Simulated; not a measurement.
# TiRh: relaxation of cell and atoms with PBEsol+D3(BJ)

Crystal: TiRh.

```
Rh Ti
1.0
     3.11520    0.00000    0.00000
     0.00000    3.11520    0.00000
     0.00000    0.00000    3.11520
Rh Ti
1 1
Direct
  0.00000 0.00000 0.00000
  0.50000 0.50000 0.50000
```

The cell comes from a database or a generator and needn't be the stable form of this composition.

```json
{"Program": "unnamed code", "Task": "relaxation of cell and atoms", "Functional": "PBEsol", "Dispersion": "D3(BJ)", "Potentials or basis": "built-in PAW", "Cutoff": "420 eV (not typed: the program's choice for these potentials)", "k mesh": "9 × 9 × 9", "Occupations": "fermi-dirac, width 0.05 eV", "Spin": "no spin polarisation"}
```

```json
{
 "Relaxed volume": "14.00 Å³/atom",
 "Relaxed cell": "a = 3.037 Å, b = 3.037 Å, c = 3.037 Å, α = 90.00°, β = 90.00°, γ = 90.00°",
 "Space group after relaxing (to 0.05 Å)": "Pm-3m (No. 221)",
 "Energy gained by relaxing": "54.3 meV/atom",
 "Ionic steps": "5",
 "Pressure after relaxing": "0.0 GPa",
 "Band gap on the k mesh": "none (metal or under the smearing width)"
}
```

Step by step:
| step | energy change (eV) | largest force (eV/Å) | volume (Å³) |
| --- | --- | --- | --- |
| 1 | 0.0000 | 0.0000 | 30.23 |
| 2 | -0.1076 | 0.0000 | 28.26 |
| 3 | -0.1093 | 0.0000 | 27.96 |
| 4 | -0.1093 | 0.0000 | 28.00 |
| 5 | -0.1086 | 0.0000 | 28.00 |

Final structure:
```
CELL_PARAMETERS angstrom
3.03660 0.00000 0.00000
0.00000 3.03660 0.00000
0.00000 0.00000 3.03660
ATOMIC_POSITIONS crystal
Rh 0.00000 0.00000 0.00000
Ti 0.50000 0.50000 0.50000
```

Levels at points of the mesh, in eV from the Fermi level:
```tsv
k point	band 12	band 13	band 14	band 15	band 16	band 17
(0.00, 0.00, 0.00)	-2.61	-2.61	-2.61	0.80	0.80	2.67
```

Run time: 6 s on 2 threads of Arm Neoverse V1 (shared host), peak memory 0.31 GiB.

Caveat: the plane-wave basis is chosen anew once the cell has moved, so the energies of steps on either side of that aren't comparable; pairwise dispersion overbinds metals, which lowers pressure and volume; the PAW data sets come from PBE, with cores solved anew for the run's functional, which leaves a small shift of forces and pressure.
